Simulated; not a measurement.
Take a crystal in which O has been replaced by Se on all its sites, with the cell rescaled by a rough guess (in some cases also distorted within its space group) and nothing relaxed:

```
CELL_PARAMETERS angstrom
3.96570 0.00000 0.00000
-1.98285 3.43440 0.00000
0.00000 0.00000 6.16792
ATOMIC_POSITIONS crystal
Zn 0.33333 0.66667 0.01153
Zn 0.66667 0.33333 0.51153
Se 0.33333 0.66667 0.37057
Se 0.66667 0.33333 0.87057
```

Computed with DFT PBE, scalar-relativistic, plane waves, PAW.

Settings: cutoff 420 eV, Γ-centred mesh 9×9×6 on the computed 4-atom cell, Gaussian smearing of 0.02 eV; no spin polarisation.

What pressure does the cell carry?

The pressure is 10.2 GPa (positive in compression), so the cell would expand.

Is it a metal on this mesh?

No: the gap is 1.73 eV, the least direct gap 1.73 eV.

What is its energy against the elements in their standard states?

-0.571 eV/atom at this unrelaxed geometry, with the elements in the same functional.

An odd mesh misses points on the zone edge, so a gap read on it can be too wide.

This wurtzite form isn't the usual stable structure of the compound, though it has been observed.

Timing: 3 timed runs behind this (inputs of 2 to 4 atoms) took 9.8 to 15 s of wall time each, on one thread (processor not recorded). For example: PBE single point, 15 s. Launch command of the longest: `dft run input.yaml --threads 1 --pin off --max-ram 1331MiB --backend cpu --events-out ev --progress --plain --runs-dir out`. The program was a development build.
